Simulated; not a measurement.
Swapping elements in the structure of MoS₂

The calculation used DFT PBE+D3(BJ), scalar-relativistic, plane waves, PAW. Run with 420 eV cutoff, 12×12×4 k-mesh, Gaussian smearing of 0.02 eV, no spin polarisation.

The relaxed crystal:

```yaml
crystal:
  lattice:
    - [3.14949, 0.00000, 0.00000]
    - [-1.57475, 2.72754, 0.00000]
    - [0.00000, 0.00000, 6.64538]
  atoms:
    - { symbol: Mo, position: [0.00000, 0.00000, 0.00000] }
    - { symbol: S, position: [0.33333, 0.66667, 0.23577] }
    - { symbol: S, position: [0.33333, 0.66667, 0.76423] }
```

Each substitution replaces an element on all its sites; cell and atoms are then relaxed within the symmetry of the start. The crystals needn't be the stable forms of their compositions. Lengths are those of the primitive cell. Mesh and smearing follow each crystal's size and gap, and all runs are without spin polarisation. Gaps are Kohn–Sham gaps over the whole zone.

Energies of formation count from the elements' standard states in the same functional (gases as molecules, bromine and mercury as crystals, carbon as graphite, phosphorus as black phosphorus), at zero temperature and without zero-point motion.

A cell with an odd number of electrons and no spin polarisation is a metal by construction and may be lower with spin. Spin-orbit coupling is left out, which matters for the bands and energies of heavy elements.

```json
{"formula": "MoS2", "V (Å³/atom)": "19.03", "a (Å)": "3.149", "b (Å)": "3.149", "c (Å)": "6.645", "gap (eV)": "1.20", "space group": "P-6m2 (187)", "ΔH_f (eV/atom)": "-0.901"}
```

Task: One substitution gave 18.96 Å³/atom, a metal and a formation energy of -0.347 eV/atom. Which?
A. S→Cl
B. Mo→W
C. S→Te
D. Mo→W, S→Se
E. Mo→Ru, S→P
F. Mo→Ta

Result: A. MoCl2.

Cost: 10 of the runs behind this (inputs of 3 atoms) took 2.6 to 30 s of wall time each (median 12 s), on 1 to 4 threads of AMD EPYC 9R45 (Zen 5) or Intel Xeon 6975P-C (Granite Rapids). Launch command of the longest: `dft run input.yaml --threads 1 --pin off --max-ram 2560MiB --backend cpu --events-out ev --progress --plain --runs-dir out`. The hosts were shared with other jobs. The program was a development build.
